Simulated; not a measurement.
Runs of the program on BaMn2Sb2. It takes space group I4/mmm (No. 139, tetragonal). Conventional cell: a = 4.530 Å, b = 4.530 Å, c = 12.944 Å, α = 90.00°, β = 90.00°, γ = 90.00°. Ba (site symmetry 4/mmm) has 8 Sb at 3.66 Å and 8 Mn at 3.95 Å as nearest neighbours. Sb (site symmetry 4mm) has 4 Mn at 2.70 Å as nearest neighbours. Mn (site symmetry -4m2) has 4 Sb at 2.70 Å as nearest neighbours. The cell is a database's computed one.

| spin | k mesh | gap on the mesh (eV) | pressure (GPa) | moment (μB) | largest force (eV/Å) |
| --- | --- | --- | --- | --- | --- |
| off | 8 × 8 × 8 | none | -11.4 | - | (a) |
| collinear, random start | 8 × 8 × 8 | none | -2.8 | 0.00 | 0.20 |
| collinear, antiferromagnetic start | 8 × 8 × 8 | none | -2.8 | 0.00 | 0.20 |
| non-collinear, random start | 6 × 6 × 6 | none | -2.8 | 0.00 | 0.20 |
| collinear, ferrimagnetic start | 8 × 8 × 8 | none | -2.8 | 0.00 | 0.20 |

Alike in all rows: task single point; level PBEsol; potentials or basis built-in PAW; cell as given; cutoff (eV) 420; smearing fermi-dirac 0.05 eV.

Fill in the values left out.

(a) 1.78.

Caveats: the PAW data sets come from PBE, with cores solved anew for the run's functional, which leaves a small shift of forces and pressure; forces of over 1 eV/Å show positions far from the minimum, so gaps and moduli don't describe the material at rest (some runs); the starting moments weren't kept (some runs).

A k mesh can miss the band edges, and the runs leave out spin-orbit coupling on Ba, Sb.

A gap of «none» marks a metal or a gap under the smearing width.

Timing: 5 timed runs behind this (PBEsol single point; inputs of 5 atoms) needed 19 s to 3.7 min of wall time each (median 73 s), on 2 threads of Arm Neoverse V1. Launch command: `dft run input.yaml --threads 2 --pin off --max-ram 5632MiB --backend cpu --events-out ev --progress --plain --runs-dir out`. The hosts were shared with other jobs. The program was a development build.
